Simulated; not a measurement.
The system is PaBr4.

```
Pa Br
1.0
    -4.41200    4.41200    3.97850
     4.41200   -4.41200    3.97850
     4.41200    4.41200   -3.97850
Pa Br
2 8
Direct
  0.75000 0.25000 0.50000
  0.00000 0.00000 0.00000
  0.07100 0.37800 0.30700
  0.12800 0.32100 0.80700
  0.07100 0.76400 0.69300
  0.51400 0.32100 0.19300
  0.67900 0.48600 0.80700
  0.62200 0.92900 0.69300
  0.67900 0.87200 0.19300
  0.23600 0.92900 0.30700
```

| Item | Value |
| --- | --- |
| Program | unnamed code |
| Task | single point |
| Functional | PBE |
| Potentials or basis | built-in PAW |
| Cutoff | 420 eV (not typed: the program's choice for these potentials) |
| k mesh | 5 × 5 × 5 |
| Occupations | fermi-dirac, width 0.05 eV |
| Spin | no spin polarisation |

On this cell: pressure 3.1 GPa; largest force 0.691 eV/Å; band gap on the k mesh none (metal or under the smearing width).

The same run follows on a disturbed copy (atoms moved at random, drawn with an rms of 0.05 Å):

```
CELL_PARAMETERS angstrom
-4.41200 4.41200 3.97850
4.41200 -4.41200 3.97850
4.41200 4.41200 -3.97850
ATOMIC_POSITIONS crystal
Pa 0.74087 0.24068 0.49400
Pa 0.00024 0.99557 0.99798
Br 0.07211 0.37659 0.30539
Br 0.12628 0.31919 0.80779
Br 0.06877 0.75583 0.68985
Br 0.51590 0.31986 0.19278
Br 0.67574 0.48566 0.80617
Br 0.62206 0.92454 0.68635
Br 0.67498 0.87039 0.19252
Br 0.24151 0.92899 0.30916
```

Q: What does the disturbed cell give?

A: The energy (extrapolated to zero smearing) moves by +0.8 meV/atom; pressure 3.1 GPa; largest force 0.927 eV/Å; band gap on the k mesh none (metal or under the smearing width).

Forces in eV/Å, atoms in the order of the input:
```
Pa   0.333  0.403  0.255
Pa   0.063 -0.120  0.078
Br   0.422  0.007  0.265
Br  -0.026  0.433  0.352
Br  -0.440  0.008  0.423
Br  -0.018 -0.730  0.417
Br   0.456  0.023 -0.370
Br   0.036 -0.416 -0.494
Br  -0.848  0.011 -0.375
Br   0.022  0.382 -0.551
```

Stress tensor (GPa, compression positive):
```
 3.02  0.00  0.04
 0.00  2.97 -0.03
 0.04 -0.03  3.25
```

Caveats: spin-orbit coupling is left out, which moves the levels of the heavy elements.

Timing: of two timed runs behind this (PBE single point; inputs of 10 atoms), the shorter took 6.5 s of wall time and the longer 43 s, on 4 threads of Arm Neoverse V1. Launch command: `dft run input.yaml --threads 4 --pin off --max-ram 10240MiB --backend cpu --events-out ev --progress --plain --runs-dir out`. The hosts were shared, so the times are rough. The program was a development build.
